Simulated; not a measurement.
How much do the gradients of Ta₃N₅ depend on the method?

Cell: a refined structure from the COD, ions relaxed with PBE at fixed cell.

```cif
data_Ta3N5
_symmetry_space_group_name_H-M 'Cmcm'
_symmetry_Int_Tables_number 63
_cell_length_a 3.8862
_cell_length_b 10.2118
_cell_length_c 10.2624
_cell_angle_alpha 90.000
_cell_angle_beta 90.000
_cell_angle_gamma 90.000
loop_
_atom_site_label
_atom_site_type_symbol
_atom_site_symmetry_multiplicity
_atom_site_Wyckoff_symbol
_atom_site_fract_x
_atom_site_fract_y
_atom_site_fract_z
Ta1 Ta 4 c 0.5000 0.6983 0.2500
Ta3 Ta 8 f 0.5000 0.6337 0.5597
N7 N 4 c 0.5000 0.2637 0.2500
N9 N 8 f 0.5000 0.5470 0.1200
N13 N 8 f 0.5000 0.8095 0.0734
```

One atom of each set is listed; the run and its k-mesh use a cell of 16 atoms with edges of 5.46, 5.46, 10.26 Å.

First run. Level of theory: DFT, PBE, plane waves and PAW, scalar-relativistic, 420 eV cutoff, Γ-centred 8×8×3 k-points, Fermi–Dirac smearing 0.02 eV.

| site | V_zz (10²¹ V/m²) | η |
| --- | --- | --- |
| Ta1 | -9.51 | 0.00 |
| Ta3 | 10.44 | 0.60 |
| N7 | 0.81 | 0.13 |
| N9 | -2.41 | 0.79 |
| N13 | 0.69 | 0.04 |

Second run. The same atoms and settings, except that the functional is r2SCAN and the cutoff is 500 eV.

Question: What does the second run give?

Answer: 

| site | V_zz | η | change of V_zz |
| --- | --- | --- | --- |
| Ta1 | -9.99 | 0.06 | -0.48 |
| Ta3 | 10.52 | 0.63 | +0.08 |
| N7 | 0.71 | 0.14 | -0.10 |
| N9 | -2.41 | 0.84 | 0.00 |
| N13 | 0.65 | 0.03 | -0.04 |

The largest change of V_zz is on Ta1, from -9.51 to -9.99. In per cent, |V_zz| changes by +1 to +5 on Ta, -12 to 0 on N (all sites that start above 0.5).

Without spin–orbit coupling the gradients at and beside Ta can be off by some per cent, at some sites by more. With these PAW files V_zz is typically within 2 to 3 % of all-electron values, but misses above 10 % occur on Ta.
For the first run: At this cell the PBE pressure is 5 GPa, so with PBE the cell would grow if it were relaxed.

Cost: of two timed runs behind this (inputs of 16 atoms), the shorter needed 29 s of wall time and the longer 38 s, on 4 threads of Arm Neoverse V2. Launch command: `dft run input.yaml --threads 4 --pin off --max-ram 8192MiB --backend cpu --events-out ev --progress --plain --runs-dir out`. The hosts were shared, and the program was a development build.
